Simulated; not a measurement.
Crystal: CuS.

```
Cu S
1.0
     0.00000    2.43990    2.43990
     2.43990    0.00000    2.43990
     2.43990    2.43990    0.00000
Cu S
1 1
Direct
  0.00000 0.00000 0.00000
  0.50000 0.50000 0.50000
```

Measurements of this composition are mostly on another form, of space group No. 194.

Base run:

```yaml
Program: an electronic-structure code
Functional: PBEsol
Potentials_or_basis: all-electron LAPW, scalar-relativistic
Cutoff: 255 eV (chosen from the basis error)
Basis_error_allowed: 0.001 eV/atom
k_mesh: 9 × 9 × 9
Occupations: fermi-dirac, width 0.05 eV
Spin: no spin polarisation
Hubbard_terms: Cu d U = 4 eV
```

Its results: band gap on the k mesh none (metal or under the smearing width); pressure -4.0 GPa.

Question: The run is repeated on the same cell with these changes: hubbard terms from Cu d U = 4 eV to none. What comes out?

Answer: Band gap on the k mesh none (metal or under the smearing width); pressure -5.3 GPa.

Caveats: the run has no spin polarisation; U is the effective U less J, on atomic orbitals that reach past the spheres (some runs); U without spin polarisation on a metal has little footing (some runs).

Wall-clock times with 2 atoms in the input: PBEsol single point, 8.1 s; PBEsol+U single point, 9.2 s. They ran on one thread of Arm Neoverse V2. This isn't a like-for-like benchmark. The hosts were shared, and the program was a development build.
